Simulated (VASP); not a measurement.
# MgSe: excitons by G0W0 and the Bethe-Salpeter equation

MgSe, Fm-3m (no. 225), 2 atoms in the cell.

| Spin-orbit coupling | First bright excitation (eV) | Direct quasiparticle gap on the mesh (eV) | Direct Kohn-Sham gap on the mesh (eV) | Time (s) |
|---|---|---|---|---|
| no | 3.41 | 3.78 | 2.56 | 12 |
| yes | 3.27 | 3.64 | 2.43 | 63 |

Limits: The 4×4×4 mesh is coarse for a spectrum: peaks stand apart that a denser mesh merges, and ε at zero frequency comes out too high; bands, mesh and cutoff of the G0W0 step are small, so absolute energies aren't converged; row 1: the pairs hold 4 valence and 4 conduction bands, and what lies beyond is missing from ε; the run without spin-orbit coupling holds singlets alone, the other one triplet-like states too; the excitation given is the first strong one; on so coarse a mesh the pull between electron and hole comes out too strong, so excitations lie too far below the gap; row 2: the pairs hold 8 valence and 8 conduction bands, and what lies beyond is missing from ε.

## Input of the first row

INCAR.step1:
```
SYSTEM = MgSe
PREC = Accurate ; ENCUT = 210
ISMEAR = 0 ; SIGMA = 0.02
EDIFF = 1E-8 ; LASPH = .True.
KPAR = 4 ; LWAVE = .True.
LCHARG = .False.
```

INCAR.step2, as INCAR.step1 but for:
```
- EDIFF = 1E-8
+ EDIFF = 1E-7
+ ALGO = Exact
+ NELM = 1
+ LOPTICS = .True.
+ ISTART = 1
+ NBANDS = 36
+ NEDOS = 2000
```

INCAR.step3:
```
SYSTEM = MgSe
PREC = Accurate ; ENCUT = 210
ISMEAR = 0 ; SIGMA = 0.02
LASPH = .True. ; KPAR = 4
LWAVE = .True. ; LCHARG = .False.
ALGO = EVGW0 ; NELMGW = 1
ISTART = 1 ; NBANDS = 36
ENCUTGW = 100 ; NOMEGA = 96
OMEGAMAX = 30 ; NBANDSGW = 20
PRECFOCK = Fast
```

INCAR.step4:
```
SYSTEM = MgSe
PREC = Accurate ; ENCUT = 210
ISMEAR = 0 ; SIGMA = 0.02
LASPH = .True. ; KPAR = 4
LWAVE = .False. ; LCHARG = .False.
ALGO = BSE ; NBANDS = 36
NBANDSO = 4 ; NBANDSV = 4
IBSE = 2 ; NBSEEIG = 4
ENCUTGW = 100 ; PRECFOCK = Fast
ANTIRES = 0 ; OMEGAMAX = 25
CSHIFT = 0.15 ; NOMEGA = 1000
ISTART = 1
```

KPOINTS:
```
k-points
0
Gamma
  4 4 4
```

POSCAR:
```
MgSe
1.0
    0.0000000000      2.7255000000      2.7255000000
    2.7255000000      0.0000000000      2.7255000000
    2.7255000000      2.7255000000      0.0000000000
Se Mg
1 1
Direct
    0.5000000000      0.5000000000      0.5000000000
    0.0000000000      0.0000000000      0.0000000000
```

Commands (each step's output is kept before the next begins):
```
cat potpaw_PBE.64/Se_GW/POTCAR potpaw_PBE.64/Mg_GW/POTCAR > POTCAR
cp INCAR.step1 INCAR
mpirun -np 4 vasp_std > vasp.out
cp INCAR.step2 INCAR
mpirun -np 4 vasp_std > vasp.out
cp INCAR.step3 INCAR
mpirun -np 4 vasp_std > vasp.out
cp INCAR.step4 INCAR
mpirun -np 4 vasp_std > vasp.out
```

VASP 6.6.1 took 12 s on 4 cores (Intel Xeon Platinum 8375C @ 2.90GHz (Ice Lake)), a shared host.
